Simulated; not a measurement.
Li3Sb, DFT, LDA, all-electron LAPW, scalar-relativistic, run on 1 thread of Arm Neoverse V1 on a shared host.

The cell comes from COD entry 1011380, which wasn't checked; take it as a given geometry. It is an old determination, and later ones may differ. The listed cell was then made from it by scaling, straining or moving an atom.

Command: `dft run input.yaml --threads 1 --pin off --max-ram 4096MiB --backend cpu --events-out ev --progress --plain --runs-dir out`

```yaml
crystal:
  lattice:
    - [0.0, 3.301219176, 3.301219176]
    - [3.301219176, 0.0, 3.301219176]
    - [3.301219176, 3.301219176, 0.0]
  atoms:
    - { symbol: Li, position: [0.5, 0.5, 0.5] }
    - { symbol: Li, position: [0.25, 0.25, 0.25] }
    - { symbol: Li, position: [0.75, 0.75, 0.75] }
    - { symbol: Sb, position: [0.0, 0.0, 0.0] }
kpoints:
  mp_grid: { grid: [11, 11, 11] }
  band_path:
    path:
      - [0.0, 0.0, 0.0]
      - [0.5, 0.0, 0.5]
      - [0.625, 0.25, 0.625]
      - [0.375, 0.375, 0.75]
      - [0.0, 0.0, 0.0]
      - [0.5, 0.5, 0.5]
      - [0.5, 0.25, 0.75]
      - [0.5, 0.0, 0.5]
    npoints: 5
scf:
  occupations: { method: fermi_dirac, width: 0.08 }
hamiltonian:
  xc: lda
  pseudopotentials: { kind: all_electron, lapw: { basis_error: 0.0005 } }
output:
  forces: true
  stress: true
  eigenvalues: true
```

Problem. How large is the problem that the program sets up?

Solution. 56 irreducible k-points, 331 plane waves at Γ, 20 bands.

Problem. About how long does it take, and how much memory does it use?

Solution. 13 s of wall time for 6 SCF iterations, with a peak of 0.34 GiB. Times on shared machines scatter by tens of per cent.
